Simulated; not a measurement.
**NbRu under changes of volume**

One of the cells (15.210 Å³/atom); the others are scaled copies at fixed shape and fractional positions:

```
Ru Nb
1.0
     3.00000    0.00000    0.00000
     0.00000    3.00000    0.00000
     0.00000    0.00000    3.38000
Ru Nb
1 1
Direct
  0.50000 0.50000 0.50000
  0.00000 0.00000 0.00000
```

* Program: an electronic-structure code
* Functional: LDA
* Potentials or basis: all-electron LAPW, scalar-relativistic
* Cutoff: 256 eV (chosen from the basis error)
* Basis error allowed: 0.001 eV/atom
* k mesh: 9 × 9 × 8
* Occupations: fermi-dirac, width 0.05 eV
* Spin: no spin polarisation

```csv
volume (Å³/atom),energy over the lowest point (meV/atom),pressure (GPa)
14.297,47.53,18.3
14.602,19.75,11.4
14.906,?,?
15.210,0.00,-0.4
15.514,5.69,-5.4
15.818,20.41,-9.9
16.123,43.26,-14.0
```

Task: What does the run at 14.906 Å³/atom give?

Result: Energy over the lowest point 4.33 meV/atom; pressure 5.2 GPa.

Worked out: A Birch-Murnaghan fit of order 3 (a polynomial in V^(-2/3)) to the other rows has its minimum at 15.18 Å³/atom with B0 = V·E''(V) = 265 GPa and B' = 4.2 at fixed shape and positions, which overstates the stiffness. It gives 4.34 meV/atom at 14.906 Å³/atom, against the run's 4.33, and -dE/dV = 5.1 GPa, against 5.2.

Energies are extrapolated to zero smearing.

The runs don't all hold the same shells in valence.

Timing: 7 timed runs behind this (LDA single point; inputs of 2 atoms) took 15 to 18 s of wall time each (median 15 s), on one thread of AMD EPYC 7R13 (Zen 3). Launch command: `dft run input.yaml --threads 1 --pin off --max-ram 3072MiB --backend cpu --events-out ev --progress --plain --runs-dir out`. The hosts were shared, so the times are rough. The program was a development build.
